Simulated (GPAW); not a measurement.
AlAs, 2 atoms in the cell. Symmetry: F-43m, No. 216, cubic system. Conventional cell: a = 5.661 Å, b = 5.661 Å, c = 5.661 Å, α = 90.00°, β = 90.00°, γ = 90.00°. Around As (site symmetry -43m) lie 4 Al at 2.45 Å. Al (site symmetry -43m) has 4 As at 2.45 Å as nearest neighbours. 

* Program: GPAW 26.7.0
* Task: single point
* Functional: YS-PBE0
* Potentials or basis: GPAW PAW data sets (gpaw-data 1.2.1)
* Cutoff: 450 eV
* Basis: pw
* k mesh: 4 × 4 × 4
* Occupations: fermi-dirac, width 0.05 eV
* Spin: no spin polarisation
* Maxiter: 60

Potentials or basis: GPAW PAW data sets (gpaw-data 1.2.1), pw.

Launch:

```bash
$ OMP_NUM_THREADS=1 python run.py
```

Hardware: 1 thread of AMD EPYC 7B13 (Zen 3), on a shared host.

Q: Estimate the wall time of this run.

A: Wall time 3.6 min on 1 thread of AMD EPYC 7B13 (Zen 3), on a shared host, peak memory 0.19 GiB. Counts: scf iterations 13, plane waves 992, bands 9, k points 8.
